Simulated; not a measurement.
**Relaxing YbMg2Bi2**

**The experiment.** The Crystallography Open Database holds a measured cell of trigonal YbMg2Bi2 (space group P-3m1) at 173 K (2011, doi:10.1021/ic2016808): a, c = 4.726, 7.645 Å, 29.57 Å³/atom.

Level of theory: DFT, r²SCAN, scalar-relativistic, no spin polarisation; plane waves to 500 eV with PAW datasets, Γ-centred 8×8×4 mesh, 0.05 eV Gaussian smearing. The datasets are the program's generated set soft_2.

The chain of runs began from a measured cell (COD), expanded in volume.

Starting cell, 1 % over the database's volume:

```
Yb Mg Bi
1.0
     4.74150    0.00000    0.00000
    -2.37075    4.10626    0.00000
     0.00000    0.00000    7.67070
Yb Mg Bi
1 2 2
Direct
  0.00000 0.00000 0.00000
  0.66667 0.33333 0.63080
  0.33333 0.66667 0.36920
  0.66667 0.33333 0.24119
  0.33333 0.66667 0.75881
```

The first steps of the search for zero pressure:

| run | level | k-mesh | kind | V (Å³/atom) | P (GPa) | gap on the mesh (eV) |
| --- | --- | --- | --- | --- | --- | --- |
| 1 | PBE, 420 eV | 6×6×4 | cell and atoms relaxed | 30.48 | 0.0 | metal |

(1) At which volume does r²SCAN reach zero pressure?

Answer:

(1) 29.67 Å³/atom, about 0.7 % under the start.

The steps that followed:

| run | level | k-mesh | kind | V (Å³/atom) | P (GPa) | E − E(final) (meV/atom) | gap on the mesh (eV) |
| --- | --- | --- | --- | --- | --- | --- | --- |
| 2 | r²SCAN | 8×8×4 | shape and atoms relaxed, volume fixed | 30.48 | -1.0 | 2.4 | 0.02 |
| 3 | r²SCAN | 8×8×4 | shape and atoms relaxed, volume fixed | 30.28 | -0.7 | 1.4 | 0.04 |
| 4 | r²SCAN | 8×8×4 | shape and atoms relaxed, volume fixed | 29.67 | 0.0 | 0.0 | 0.06 |

The cell is relaxed to zero pressure at this level.

The final structure (symmetry read at 0.01 Å). It takes space group P-3m1 (No. 164, trigonal). Conventional cell: a = 4.741 Å, b = 4.741 Å, c = 7.620 Å, α = 90.00°, β = 90.00°, γ = 120.00°. Yb (site symmetry -3m) has 6 Bi at 3.29 Å as nearest neighbours. Around Mg (site symmetry 3m) lie 4 Bi at 2.91 to 2.98 Å. Around Bi (site symmetry 3m) lie 4 Mg at 2.91 to 2.98 Å and 3 Yb at 3.29 Å. (Shells end 15 % past the nearest neighbour.)

At the final geometry the gap, band path included, is 0.06 eV (close to the smearing width). The equation of state gives B0 = 40 GPa and B0′ = 4.6. Against the elements' standard states, run alike and uncorrected, the formation energy is -0.65 eV/atom. The runs in the table took roughly 2.4 core-minutes.

**Reading the result.**

Formal charges Yb²⁺, Mg²⁺, Bi³⁻ balance and leave closed shells on every ion, so a band insulator is expected, and the gap is 0.06 eV (close to the smearing width).

Bader charges against formal ones: Yb +1.37 (+2), Mg +1.53 (+2), Bi −2.21 (−3). The cations give up 74 % of the formal charge; Bader charges stay under formal ones because the anions' density reaches into the cations' basins.

**Against experiment.** r²SCAN gives 4.741, 7.620 Å and 29.67 Å³/atom, +0.3 % in volume (+0.1 % in length) from the database's cell. Agreement this close is partly luck: the calculation is for a static lattice, the crystal has zero-point motion and thermal expansion, roughly 0.6 to 1.5 % in volume at 173 K by Grüneisen's rule, γ·3k_BT/(B0·V0) with γ of 1 to 2.5.

For elements this heavy, spin–orbit coupling would shift levels and gaps; it isn't included here. Spin–orbit coupling shifts the heavy anion's p levels by more than this gap and may close it.
